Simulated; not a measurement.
## Ti₂O: how the k-point mesh moves the results

Theory: DFT PBE, scalar-relativistic, plane waves, PAW.

```cif
data_structure
_symmetry_space_group_name_H-M 'P 1'
_symmetry_Int_Tables_number 1
_cell_length_a 2.9437
_cell_length_b 2.9214
_cell_length_c 4.7079
_cell_angle_alpha 88.475
_cell_angle_beta 91.821
_cell_angle_gamma 119.472
_cell_volume 35.23
loop_
_atom_site_label
_atom_site_type_symbol
_atom_site_fract_x
_atom_site_fract_y
_atom_site_fract_z
_atom_site_occupancy
Ti1 Ti 0.67555 0.33483 0.28285 1
Ti2 Ti 0.32495 0.66150 0.71020 1
O1 O 0.00146 0.98410 0.99723 1
```

The plane-wave cutoff is 420 eV, the occupation rule is Gaussian smearing, 0.1 eV and the spin treatment is unpolarised.

The atoms are held and the k-point mesh is swept. Energies are extrapolated to zero smearing and count from the reference run, 12×12×6. The cell was strained and its atoms displaced at random, so that forces don't vanish. The meshes are Γ-centred. Pressure is positive in compression.

Times are rough; the reference took 37 s on 1 thread of Intel(R) Xeon(R) Processor @ 2.50GHz (Skylake/Cascade Lake), on a shared host, peak memory 0.59 GiB.

Task: Tried: 1×1×1, 4×4×2, 6×6×4, 8×8×4, 12×12×6. From which k-point mesh on does the energy per atom stay within 100, 10 and 1 meV of the reference?

Result: 4×4×2 for 100 meV, 4×4×2 for 10 meV, none but the reference for 1 meV. The reference itself isn't shown to be converged. At 4×4×2, where the energy is within 10 meV, force components still miss by up to 0.252 eV/Å, where the largest force is 2.072 eV/Å.

| mesh | ΔE (meV/atom) | P (GPa) | largest change of a force component (eV/Å) | irreducible points | wall time (s) |
| --- | --- | --- | --- | --- | --- |
| 1×1×1 | 1867 | 68.37 | 1.834 | 1 | 1.4 |
| 4×4×2 | -5.98 | 9.77 | 0.252 | 20 | 2.8 |
| 6×6×4 | 1.14 | 9.85 | 0.065 | 76 | 7.1 |
| 8×8×4 | 1.72 | 9.82 | 0.007 | 132 | 12 |
| 12×12×6 | 0.00 | 9.76 | 0.000 | 436 | 37 |